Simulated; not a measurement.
HgPd: course of a relaxation

Computed with an electronic-structure code, DFT PBE, scalar-relativistic, plane waves, PAW. Run with 420 eV cutoff, 14×14×12 k-mesh, Gaussian smearing of 0.10 eV, no spin polarisation.

What was changed: uniaxial strain along a, with b, c and atoms relaxed: -3.0 %.

Spin–orbit coupling is left out, which can shift energies with elements as heavy as these.

Input:

```yaml
crystal:
  lattice:
    - [2.9782982335, 0.0, 0.0]
    - [0.0, 3.0934386291, 0.0]
    - [0.0, 0.0, 3.8455145788]
  atoms:
    - { symbol: Hg, position: [0.0, 0.0, 0.0] }
    - { symbol: Pd, position: [0.5, 0.5, 0.5] }
basis:
  ecutwfc: 420
kpoints:
  mp_grid: { grid: [14, 14, 12] }
hamiltonian:
  xc: pbe
scf:
  occupations: { method: gaussian, width: 0.1 }
output:
  forces: true
  stress: true
  eigenvalues: true
relax:
  adjacent_minimum: "off"
  f_tol: 0.008
  max_steps: 40
  cell: { stress_tol: 0.05, fix: [a, angles] }
```

F is the free energy. Steps run on the plane waves of an earlier cell, but the last one, and at times one on the way, on a freshly chosen basis, so a repeated geometry can differ a little in energy. The held parts of the cell keep their stress, so P needn't end at zero.

Steps:

```csv
step,F − F(1) (eV),largest force component (eV/Å),V (Å³/atom),P (GPa)
1,0.0000,0.000,17.715,1.99
2,-0.0002,0.000,17.965,0.32
3,-0.0011,0.000,17.845,1.09
4,-0.0011,0.000,17.837,1.14
5,-0.0012,0.000,17.837,1.14
```

Relaxed structure:

```yaml
crystal:
  lattice:
    - [2.97830, 0.00000, 0.00000]
    - [0.00000, 3.08305, 0.00000]
    - [0.00000, 0.00000, 3.88504]
  atoms:
    - { symbol: Hg, position: [0.00000, 0.00000, 0.00000] }
    - { symbol: Pd, position: [0.50000, 0.50000, 0.50000] }
```

Symmetry: Pmmm, No. 47, orthorhombic system. Conventional cell: a = 2.978 Å, b = 3.083 Å, c = 3.885 Å, α = 90.00°, β = 90.00°, γ = 90.00°. Around Hg (site symmetry mmm) lie 8 Pd at 2.89 Å and 4 Hg at 2.98 to 3.08 Å. Pd (site symmetry mmm) has 8 Hg at 2.89 Å and 4 Pd at 2.98 to 3.08 Å as nearest neighbours.

The run converged. The run took of the order of 80 core-seconds.